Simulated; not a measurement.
KMnAs

Computed with an electronic-structure code (plane waves, PAW, 420 eV cutoff): PBE with spin–orbit coupling, two-component spinors, 6×6×4 k-mesh, Gaussian smearing of 0.05 eV; PAW files: the program's generated set soft_2.

```yaml
crystal:
  lattice:
    - [4.15316, 0.00000, 0.00000]
    - [0.00000, 4.15316, 0.00000]
    - [0.00000, 0.00000, 10.43389]
  atoms:
    - { symbol: As, position: [0.50000, 0.00000, 0.12894] }
    - { symbol: As, position: [0.00000, 0.50000, 0.87106] }
    - { symbol: K, position: [0.50000, 0.00000, 0.70359] }
    - { symbol: K, position: [0.00000, 0.50000, 0.29641] }
    - { symbol: Mn, position: [0.50000, 0.50000, 0.00000] }
    - { symbol: Mn, position: [0.00000, 0.00000, 0.00000] }
```

The chain of runs began from a structure of the Materials Project database, expanded in volume; all values here are this work's own. Such entries can be computed or ordered models and not known phases.

Magnetic state: ferromagnetic, site spin moments Mn 2.98 μB, along [001] (Cartesian), which lowers the symmetry.

The run above is the reference. The same cell was run again with other input settings; several of them aren't fit for production, so the rows show the settings' effect and aren't properties of the material.

| keys changed | outcome | ΔE (meV/atom) | P (GPa) | gap on the mesh (eV) | cell moment (μB) | largest force component (eV/Å) | SCF iterations | rough core-seconds | new warnings |
| --- | --- | --- | --- | --- | --- | --- | --- | --- | --- |
| none (reference) | converged | 0.0 | 0.0 | metal | 6.67 | 0.002 | – | – | – |
| scf.lower_state_search: "light"; scf.mixing.preconditioner: "kerker_dos" | converged | 0.0 | 0.0 | metal | 6.67 | 0.002 | 16 | 140 | – |

ΔE is the energy with the smearing extrapolated to zero. It is left out where the change alters the Hamiltonian or the spin treatment. The varied runs start from atomic densities (corrected by the program's trained start where that serves), with the default search for lower states unless a row changes it, while the reference went on from a saved state, so a magnet may end in another state whatever the setting.

Question: What happens with these changes: basis.ecutwfc: 420 → "33.1 Ry"?

Answer: outcome converged, ΔE (meV/atom) -0.3, P (GPa) 0.0, gap on the mesh (eV) metal, cell moment (μB) 6.67, largest force component (eV/Å) 0.002, SCF iterations 17, rough core-seconds 150.

Question: What happens with these changes: kpoints.mp_grid.grid: [6, 6, 4] → [4, 4, 3]?

Answer: outcome converged, ΔE (meV/atom) 11.8, P (GPa) 0.5, gap on the mesh (eV) metal, cell moment (μB) 7.14, largest force component (eV/Å) 0.037, SCF iterations 30, rough core-seconds 110.

Of the reference: Site moments are of spin, integrated over Gaussian weights of 0.5 Å, which gives about a tenth less on f atoms than spheres do. Only parallel moments were tried, so the real magnetic order may be another.

Hardware for the timed run behind this: 4 threads of Intel Xeon 6975P-C (Granite Rapids). The host was shared with other jobs. The program was a development build.
